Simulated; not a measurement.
## LiPb: course of a relaxation

Theory: DFT r2SCAN, scalar-relativistic, plane waves, PAW. Settings: 500 eV cutoff, 12×12×12 k-mesh, Gaussian smearing of 0.10 eV, no spin polarisation.

What was changed: relaxed at 3 GPa.

Spin–orbit coupling is left out, which can shift energies with elements as heavy as these.

Command:

```bash
dft run input.yaml --threads 1 --pin off --max-ram 2560MiB --backend cpu --events-out ev --progress --plain --runs-dir out
```

Input:

```yaml
crystal:
  lattice:
    - [3.5116559427, 0.0, 0.0]
    - [0.0, 3.5116559427, 0.0]
    - [0.0, 0.0, 3.5116559427]
  atoms:
    - { symbol: Li, position: [0.5, 0.5, 0.5] }
    - { symbol: Pb, position: [0.0, 0.0, 0.0] }
basis:
  ecutwfc: 500
kpoints:
  mp_grid: { grid: [12, 12, 12] }
hamiltonian:
  xc: r2scan
scf:
  occupations: { method: gaussian, width: 0.1 }
output:
  forces: true
  stress: true
  eigenvalues: true
relax:
  adjacent_minimum: "off"
  f_tol: 0.008
  max_steps: 50
  cell: { stress_tol: 0.08, p_target: 3.0 }
```

F is the free energy. Steps run on the plane waves of an earlier cell, but the last one, and at times one on the way, on a freshly chosen basis, so a repeated geometry can differ a little in energy. The relaxation lowers the enthalpy F + PV at the target pressure, so F itself can rise.

Steps:

```csv
step,F − F(1) (eV),largest force component (eV/Å),V (Å³/atom),P (GPa)
1,0.0000,0.000,21.652,1.06
2,0.0483,0.000,20.169,4.35
3,0.0220,0.000,20.753,2.92
4,0.0220,0.000,20.753,2.92
5,0.0233,0.000,20.719,3.00
6,0.0233,0.000,20.719,3.00
```

Relaxed structure:

```xyz
2
Lattice="3.4604 0.0000 0.0000 0.0000 3.4604 0.0000 0.0000 0.0000 3.4604" Properties=species:S:1:pos:R:3 pbc="T T T"
Li    1.7302    1.7302    1.7302
Pb    0.0000    0.0000    0.0000
```

It takes space group Pm-3m (No. 221, cubic). Conventional cell: a = 3.460 Å, b = 3.460 Å, c = 3.460 Å, α = 90.00°, β = 90.00°, γ = 90.00°. Li (site symmetry m-3m) is surrounded by 8 Pb at 3.00 Å. Around Pb (site symmetry m-3m) lie 8 Li at 3.00 Å.

The run converged. The run took 38 s on 1 thread of Arm Neoverse V2, on a shared host, peak memory 0.44 GiB.